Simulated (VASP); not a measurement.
# Compounds in the zincblende structure: elastic tensor from stress against strain

HSE06, elastic tensor from stress against strain, VASP 6.6.1. Geometry: relaxed with this functional; Strain step: 0.005. Cutoff, mesh and other numerical settings are chosen for each system.

| System | k mesh | Bulk modulus (GPa) | Shear modulus (GPa) |
|---|---|---|---|
| SiC | 8 × 8 × 8 | 233.2 | 203.4 |
| GaP | 6 × 6 × 6 | 88.2 | 57.5 |
| BeS | 7 × 7 × 7 | 98.8 | 70.9 |
| BAs | 8 × 8 × 8 | 147.2 | 139.2 |
| GaAs | 6 × 6 × 6 | 73.0 | 48.0 |
| GaSb | 6 × 6 × 6 | 55.8 | 36.3 |

Limits: the cell was relaxed beforehand at a higher cutoff and on a dense mesh; whether these settings would do for relaxing it wasn't tried.

## Input for BeS

INCAR:
```
ALGO = All
EDIFF = 1E-7
EDIFFG = -0.002
ENCUT = 390
GGA = PE
HFSCREEN = 0.2
IBRION = 2
ISIF = 2
ISMEAR = 0
KPAR = 8
LASPH = True
LCHARG = False
LHFCALC = True
LREAL = False
LWAVE = False
NELM = 120
NSW = 30
PREC = Accurate
PRECFOCK = Fast
SIGMA = 0.02
```

KPOINTS:
```
Automatic mesh
0
Gamma
  7 7 7
  0 0 0
```

POSCAR.step1:
```
BeS
 1.0000000000000000
     0.0000000000000000    2.4254950836964184    2.4254950836964184
     2.4133676082779365    0.0000000000000000    2.4254950836964184
     2.4133676082779365    2.4254950836964184    0.0000000000000000
 S   Be
   1   1
Direct
  0.7500000000000000  0.7500000000000000  0.7500000000000000
  0.0000000000000000  0.0000000000000000  0.0000000000000000
```

POSCAR.step2:
```
BeS
 1.0000000000000000
     0.0000000000000000    2.4254950836964184    2.4254950836964184
     2.4376225591149003    0.0000000000000000    2.4254950836964184
     2.4376225591149003    2.4254950836964184    0.0000000000000000
 S   Be
   1   1
Direct
  0.7500000000000000  0.7500000000000000  0.7500000000000000
  0.0000000000000000  0.0000000000000000 -0.0000000000000000
```

POSCAR.step3:
```
BeS
 1.0000000000000000
     0.0000000000000000    2.4194313459871775    2.4194313459871775
     2.4254950836964184   -0.0060637377092410    2.4254950836964184
     2.4254950836964184    2.4254950836964184   -0.0060637377092410
 S   Be
   1   1
Direct
  0.7499999999999999  0.7499999999999999  0.7500000000000002
  0.0000000000000000  0.0000000000000000  0.0000000000000000
```

POSCAR.step4:
```
BeS
 1.0000000000000000
     0.0000000000000000    2.4315588214056594    2.4315588214056594
     2.4254950836964184    0.0060637377092410    2.4254950836964184
     2.4254950836964184    2.4254950836964184    0.0060637377092410
 S   Be
   1   1
Direct
  0.7500000000000001  0.7500000000000002  0.7499999999999998
  0.0000000000000000  0.0000000000000000 -0.0000000000000000
```

Commands (each step's output is kept before the next begins):
```
cat potpaw_PBE.64/S/POTCAR potpaw_PBE.64/Be/POTCAR > POTCAR
cp POSCAR.step1 POSCAR
mpirun -np 8 vasp_std > vasp.out
rm WAVECAR CHG
cp POSCAR.step2 POSCAR
mpirun -np 8 vasp_std > vasp.out
rm WAVECAR CHG
cp POSCAR.step3 POSCAR
mpirun -np 8 vasp_std > vasp.out
rm WAVECAR CHG
cp POSCAR.step4 POSCAR
mpirun -np 8 vasp_std > vasp.out
```

Cost: 6 timed runs behind this (inputs of 2 atoms) took 9.3 to 81 min of wall time each (median 32 min), on 8 MPI ranks of various AMD EPYC and Intel Xeon processors. The hosts were shared, so the times are rough.
